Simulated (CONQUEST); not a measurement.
Wanted: the native input for a CONQUEST 1.3 run.

| Item | Value |
| --- | --- |
| Task | single point |
| Functional | SOGGA |
| Potentials or basis | PseudoDojo NC LDA, DZP, grid cutoff 120 Ha |
| k mesh | 4 × 4 × 3 |
| Occupations | fermi-dirac, width 0.05 eV |
| Spin | no spin polarisation |
| Solver | diagonalisation |
| SCF tolerance | 1e-06 |

CsBr:

```xyz
4
Lattice="5.1775 0.0000 0.0000 0.0000 5.1775 0.0000 0.0000 0.0000 7.3221" Properties=species:S:1:pos:R:3 pbc="T T T"
Cs    0.0000    0.0000    0.0000
Cs    2.5887    2.5887    3.6610
Br    0.0000    0.0000    3.6610
Br    2.5887    2.5887    0.0000
```

The cell comes from a database or a generator and needn't be the stable form of this composition.

The input as run:

Conquest_input

```
IO.Title CsBr
IO.Coordinates coords.dat
IO.FractionalAtomicCoords T
IO.Iprint 2
IO.Iprint_init 1
General.NumberOfSpecies 2
General.PseudopotentialType hamann
General.FunctionalType -150130
General.DifferentFunctional T
AtomMove.TypeOfRun static
AtomMove.FullStress T
Grid.GridCutoff 120
DM.SolutionMethod diagon
Diag.MPMesh T
Diag.GammaCentred T
Diag.MPMeshX 4
Diag.MPMeshY 4
Diag.MPMeshZ 3
Diag.kT 0.00183747
minE.SCTolerance 1e-6
SC.MaxIters 100
IO.AtomChargeOutput T
IO.DumpChargeDensity T
%block ChemicalSpeciesLabel
1 132.910 Cs
2 79.900 Br
%endblock
```

coords.dat

```
    9.7840294826     0.0000000000     0.0000000000
    0.0000000000     9.7840294826     0.0000000000
    0.0000000000     0.0000000000    13.8367071902
4
  0.0000000000   0.0000000000   0.0000000000 1 T T T
  0.5000000000   0.5000000000   0.5000000000 1 T T T
  0.0000000000   0.0000000000   0.5000000000 2 T T T
  0.5000000000   0.5000000000   0.0000000000 2 T T T
```

Potentials or basis: PseudoDojo NC LDA, DZP, grid cutoff 120 Ha.

Command:

```console
$ Conquest
```

Results of the run:

The pressure is -0.9 GPa and the band gap on the k mesh is 4.27 eV. The mulliken charges are Cs +0.41; Br -0.41 e.

Caveat: the potentials were made for another functional, which shifts forces and pressure; Mulliken charges move with the basis; spin-orbit coupling is left out, which moves the levels of the heavy elements; an odd mesh through Γ misses points on the zone boundary, where band edges often lie; the basis of atomic orbitals isn't converged, which shifts pressures, moduli and gaps.

Wall time 82 s on 1 thread of Intel(R) Xeon(R) Platinum 8488C (Sapphire Rapids), on a shared host, peak memory 1.8 GiB.
